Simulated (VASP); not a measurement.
# SiO2 (P3_121) in VASP: notebook, part 2 of 2

VASP 6.6.1.

### 3 Optical spectrum, PBE

The input, INCAR:

```
ALGO     = Fast           # electronic algorithm
CSHIFT   = 0.05         
EDIFF    = 1E-6           # SCF threshold, eV
ENCUT    = 520            # plane-wave cutoff, eV
GGA      = PE             # functional
ISIF     = 2              # what is computed and relaxed
ISMEAR   = 0              # smearing method
LASPH    = T              # aspherical terms in the spheres
LCHARG   = F              # write CHGCAR
LOPTICS  = T              # frequency-dependent dielectric function
LREAL    = F              # projectors in reciprocal space
LWAVE    = F              # write WAVECAR
NBANDS   = 48             # bands
NEDOS    = 1000           # points of the DOS
NELM     = 100            # most SCF steps
PREC     = Accurate       # precision mode
SIGMA    = 0.02           # smearing width, eV
```

The input, KPOINTS:

```
k-points
0
Gamma
  5 5 4
```

The input, POSCAR:

```
SiO2
1.0
    4.9149661767      0.0000000000      0.0000000000
   -2.4574830884      4.2564855678      0.0000000000
    0.0000000000      0.0000000000      5.4313011400
Si O
3 6
Direct
    0.4689114100      0.0000000000      0.3333333333
    0.0000000000      0.4689114100      0.6666666667
    0.5310885900      0.5310885900      0.0000000000
    0.8558288200      0.5866057100      0.8817756867
    0.7307768900      0.1441711800      0.5484423533
    0.4133942900      0.2692231100      0.2151090200
    0.1441711800      0.7307768900      0.4515576467
    0.5866057100      0.8558288200      0.1182243133
    0.2692231100      0.4133942900      0.7848909800
```

Potentials or basis: VASP PAW PBE potentials, release 64 (Si, O).

Run with:

```sh
$ cat potpaw_PBE.64/Si/POTCAR potpaw_PBE.64/O/POTCAR > POTCAR
$ mpirun -np 1 vasp_std > vasp.out
```

OUTCAR:

```text
EDIFF = 1E-6
   ENCUT = 520
   GGA = PE
   ISIF = 2
   ISMEAR = 0
   LASPH = T
   LREAL = F
   NELM = 100
   PREC = Accurate

 ion  position               nearest neighbor table
   1  0.469  0.000  0.333-   6 1.61   7 1.61   5 1.62   8 1.62   3 3.06   3 3.06   2 3.06   2 3.06

   2  0.000  0.469  0.667-   9 1.61   5 1.61   4 1.62   7 1.62   3 3.06   3 3.06   1 3.06   1 3.06

   3  0.531  0.531  0.000-   4 1.61   8 1.61   9 1.62   6 1.62   2 3.06   2 3.06   1 3.06   1 3.06

   4  0.856  0.587  0.882-   3 1.61   2 1.62
   5  0.731  0.144  0.548-   2 1.61   1 1.62
   6  0.413  0.269  0.215-   1 1.61   3 1.62
   7  0.144  0.731  0.452-   1 1.61   2 1.62
   8  0.587  0.856  0.118-   3 1.61   1 1.62
   9  0.269  0.413  0.785-   2 1.61   3 1.62

  LATTYP: Found a hexagonal cell.
 ALAT       =     4.9149661767
 C/A-ratio  =     1.1050536148

  Lattice vectors:

 A1 = (   4.9149661767,   0.0000000000,   0.0000000000)
 A2 = (  -2.4574830884,   4.2564855678,   0.0000000000)
 A3 = (   0.0000000000,   0.0000000000,   5.4313011400)

Analysis of symmetry for initial positions (statically):
=====================================================================
 Subroutine PRICEL returns:
 Original cell was already a primitive cell.

 Routine SETGRP: Setting up the symmetry group for a
 hexagonal supercell.

 Subroutine GETGRP returns: Found  6 space group operations
 (whereof  2 operations were pure point group operations)
 out of a pool of 24 trial point group operations.

The static configuration has the point symmetry C_2 .
 The point group associated with its full space group is D_3 .

Analysis of symmetry for dynamics (positions and initial velocities):
=====================================================================
 Subroutine PRICEL returns:
 Original cell was already a primitive cell.

 Routine SETGRP: Setting up the symmetry group for a
 hexagonal supercell.

 Subroutine GETGRP returns: Found  6 space group operations
 (whereof  2 operations were pure point group operations)
 out of a pool of 24 trial point group operations.

The dynamic configuration has the point symmetry C_2 .
 The point group associated with its full space group is D_3 .

 Subroutine INISYM returns: Found  6 space group operations
[... 160 lines left out ...]

 k-point     1 :       0.0000    0.0000    0.0000
  band No.  band energies     occupation
      1     -18.3424      2.00000
      2     -16.8306      2.00000
      3     -16.8306      2.00000
      4     -16.1802      2.00000
      5     -16.1501      2.00000
      6     -16.1501      2.00000
[... 652 lines left out ...]
     35      13.0087      0.00000
     36      13.3056      0.00000
 [bands above 36 left out]

------------------------ aborting loop because EDIFF is reached ----------------------------------------

  FORCE on cell =-STRESS in cart. coord.  units (eV):
  Direction    XX          YY          ZZ          XY          YZ          ZX
  --------------------------------------------------------------------------------------
  -------------------------------------------------------------------------------------
  Total        4.0769672      4.0769672      3.9553870     -0.0000000      0.0000000      0.0000000
  in kB       57.4873407     57.4873407     55.7729970     -0.0000000      0.0000000      0.0000000
  external PRESSURE =      56.9158928 kB  Pullay stress =       0.0000000 kB

 VOLUME and BASIS-vectors are now :
 -----------------------------------------------------------------------------
  energy-cutoff  :      520.00
  volume of cell :      113.63
      direct lattice vectors                 reciprocal lattice vectors
     4.914966177  0.000000000  0.000000000     0.203460200  0.117467801  0.000000000
    -2.457483088  4.256485568  0.000000000     0.000000000  0.234935602  0.000000000
     0.000000000  0.000000000  5.431301140     0.000000000  0.000000000  0.184117944

 POSITION                                       TOTAL-FORCE (eV/Angst)
 -----------------------------------------------------------------------------------
      2.30468      0.00000      1.81043         0.006378      0.000000      0.000000
     -1.15234      1.99591      3.62087        -0.003189      0.005523      0.000000
      1.30514      2.26057      0.00000        -0.003189     -0.005523      0.000000
      2.76480      2.49688      4.78919         0.104502      0.220737      0.136929
      3.23745      0.61366      2.97876         0.138912     -0.200870      0.136929
      1.37021      1.14594      1.16832        -0.243415     -0.019867      0.136929
     -1.08728      3.11054      2.45255        -0.243415      0.019867     -0.136929
      0.77996      3.64282      0.64211         0.138912      0.200870     -0.136929
      0.30731      1.75961      4.26298         0.104502     -0.220737     -0.136929
 -----------------------------------------------------------------------------------
    total drift:                               -0.000002     -0.000004     -0.000000

  FREE ENERGIE OF THE ION-ELECTRON SYSTEM (eV)
  ---------------------------------------------------
  free  energy   TOTEN  =       -71.0618068071 eV

  energy  without entropy=      -71.0618068071  energy(sigma->0) =      -71.06180681

 electrical conductivity sigma (Mega S m-1) (frequency dependency in vasprun.xml)
  --------------------------------------------------------------------------------------
       0.000      -0.000       0.000
      -0.000       0.000       0.000
      -0.000       0.000       0.000

  frequency dependent IMAGINARY DIELECTRIC FUNCTION (independent particle, no local field effects) density-density
     E(ev)      X         Y         Z        XY        YZ        ZX
  --------------------------------------------------------------------------------------------------------------
     0.00000     0.00000     0.00000     0.00000     0.00000     0.00000     0.00000
     0.47874     0.00045     0.00045     0.00046    -0.00000     0.00000     0.00000
     0.95748     0.00091     0.00091     0.00094    -0.00000     0.00000     0.00000
     1.43621     0.00140     0.00140     0.00144    -0.00000     0.00000     0.00000
     1.91495     0.00192     0.00192     0.00197    -0.00000     0.00000     0.00000
     2.39369     0.00249     0.00249     0.00256    -0.00000     0.00000     0.00000
[... 92 lines left out ...]
    46.91632     0.00034     0.00034     0.00035    -0.00000    -0.00000     0.00000
    47.39505     0.00033     0.00033     0.00034    -0.00000    -0.00000     0.00000

  frequency dependent      REAL DIELECTRIC FUNCTION (independent particle, no local field effects) density-density
     E(ev)        X           Y           Z          XY          YZ          ZX
  --------------------------------------------------------------------------------------------------------------
     0.00000     2.37130     2.37130     2.40147    -0.00000     0.00000     0.00000
     0.47874     2.37346     2.37346     2.40368    -0.00000     0.00000     0.00000
     0.95748     2.37999     2.37999     2.41038    -0.00000     0.00000     0.00000
     1.43621     2.39105     2.39105     2.42174    -0.00000     0.00000     0.00000
     1.91495     2.40691     2.40691     2.43803    -0.00000     0.00000     0.00000
     2.39369     2.42799     2.42799     2.45968    -0.00000     0.00000     0.00000
[... 92 lines left out ...]
    46.91632     0.86297     0.86297     0.85907     0.00000    -0.00000     0.00000
    47.39505     0.86615     0.86615     0.86234     0.00000    -0.00000     0.00000

  frequency dependent IMAGINARY DIELECTRIC FUNCTION (independent particle, no local field effects) current-current
     E(ev)      X         Y         Z        XY        YZ        ZX
  --------------------------------------------------------------------------------------------------------------
     0.00000     2.86452     2.86452     2.92750    -0.00000     0.00000    -0.00000
     0.47874     0.28735     0.28735     0.29367    -0.00000     0.00000    -0.00000
     0.95748     0.14504     0.14504     0.14824    -0.00000     0.00000    -0.00000
     1.43621     0.09826     0.09826     0.10043    -0.00000     0.00000    -0.00000
     1.91495     0.07539     0.07539     0.07707    -0.00000     0.00000    -0.00000
     2.39369     0.06215     0.06215     0.06354    -0.00000     0.00000    -0.00000
[... 92 lines left out ...]
    46.91632     0.00005     0.00005     0.00005    -0.00000    -0.00000    -0.00000
    47.39505     0.00004     0.00004     0.00005    -0.00000    -0.00000    -0.00000

  frequency dependent      REAL DIELECTRIC FUNCTION (independent particle, no local field effects) current-current
     E(ev)        X           Y           Z          XY          YZ          ZX
  --------------------------------------------------------------------------------------------------------------
     0.00000     2.37124     2.37124     2.40139    -0.00000    -0.00000     0.00000
     0.47874     2.37338     2.37338     2.40358    -0.00000    -0.00000     0.00000
     0.95748     2.37991     2.37991     2.41028    -0.00000    -0.00000     0.00000
     1.43621     2.39096     2.39096     2.42163    -0.00000    -0.00000     0.00000
     1.91495     2.40682     2.40682     2.43792    -0.00000    -0.00000     0.00000
     2.39369     2.42790     2.42790     2.45957    -0.00000    -0.00000     0.00000
[... 92 lines left out ...]
    46.91632     0.86297     0.86297     0.85907     0.00000     0.00000    -0.00000
    47.39505     0.86615     0.86615     0.86234     0.00000     0.00000    -0.00000
```

Wall time 41 s (1 thread of Intel Xeon 6975P-C (Granite Rapids), shared host); peak memory 0.34 GiB.

Results:

| Item | Value |
| --- | --- |
| Free energy | -71.0618 eV |
| Pressure | 5.7 GPa |
| Largest force | 0.280 eV/Å |
| Band gap on the k mesh | 5.96 eV, indirect (least direct gap 6.25 eV) |

Forces in eV/Å, atoms in the order of the input:
```
Si   0.006  0.000  0.000
Si  -0.003  0.006  0.000
Si  -0.003 -0.006  0.000
O    0.105  0.221  0.137
O    0.139 -0.201  0.137
O   -0.243 -0.020  0.137
O   -0.243  0.020 -0.137
O    0.139  0.201 -0.137
O    0.105 -0.221 -0.137
```

Stress tensor (GPa, compression positive):
```
5.75 0.00 0.00
0.00 5.75 0.00
0.00 0.00 5.58
```

Levels at points of the mesh, in eV from the valence-band top:
```csv
k point,band 22,band 23,band 24,band 25,band 26,band 27
"(0.00, 0.00, 0.00)",-0.68,-0.29,-0.29,5.96,9.28,9.28
"(0.00, 0.00, 0.50)",-0.21,-0.21,-0.08,7.91,7.91,9.04
```

Dielectric function (mean over the directions given):
```csv
energy (eV),real part,imaginary part
0.29,2.38,0.00
1.24,2.40,0.00
2.30,2.43,0.00
3.35,2.50,0.00
4.40,2.60,0.01
5.36,2.75,0.01
6.42,3.03,0.02
7.47,3.41,0.30
8.52,3.65,1.40
9.57,3.91,3.27
10.53,2.36,3.17
11.59,1.77,2.19
12.64,1.65,2.39
13.69,1.52,2.04
14.75,0.85,2.63
15.70,0.46,3.05
16.76,0.24,2.15
17.81,-0.27,1.96
18.86,-0.28,1.70
19.92,-0.41,1.25
```

Caveat: spectra need much finer meshes, so this one isn't converged; independent-particle spectra lack excitons; an odd mesh through Γ misses points on the zone boundary, where band edges often lie.

### 4 For comparison

An earlier run on the cell as given: functional PBE; potentials or basis VASP PAW PBE potentials, release 64 (Si, O); cutoff 520 eV; k mesh 6 × 6 × 5; occupations fermi-dirac, width 0.05 eV; no spin polarisation.

- Pressure: 5.7 GPa
- Largest force: 0.280 eV/Å
- Band gap on the k mesh: 5.95 eV, indirect (least direct gap 6.25 eV)

### 5 The runs side by side

```tsv
task	k mesh	smearing	gap on the mesh (eV)	pressure (GPa)	largest force (eV/Å)
dielectric tensor	5 × 5 × 4	gaussian 0.02 eV	5.96	-	-
optical spectrum	5 × 5 × 4	gaussian 0.02 eV	5.96	5.7	0.28
single point	6 × 6 × 5	fermi-dirac 0.05 eV	5.95	5.7	0.28
```

Alike in all rows: level PBE; potentials or basis VASP PAW PBE potentials, release 64 (Si, O); no spin polarisation; cell as given; cutoff (eV) 520.

On the cell as given the gap runs from 5.95 eV (PBE) to 5.96 eV (PBE); the meshes differ, which moves gaps too.

Caveats: an odd mesh through Γ misses points on the zone boundary, where band edges often lie; spectra need much finer meshes, so this one isn't converged (some runs); independent-particle spectra lack excitons (some runs).

Total energies depend on the potentials used, so only differences within one code and one set of settings carry meaning.
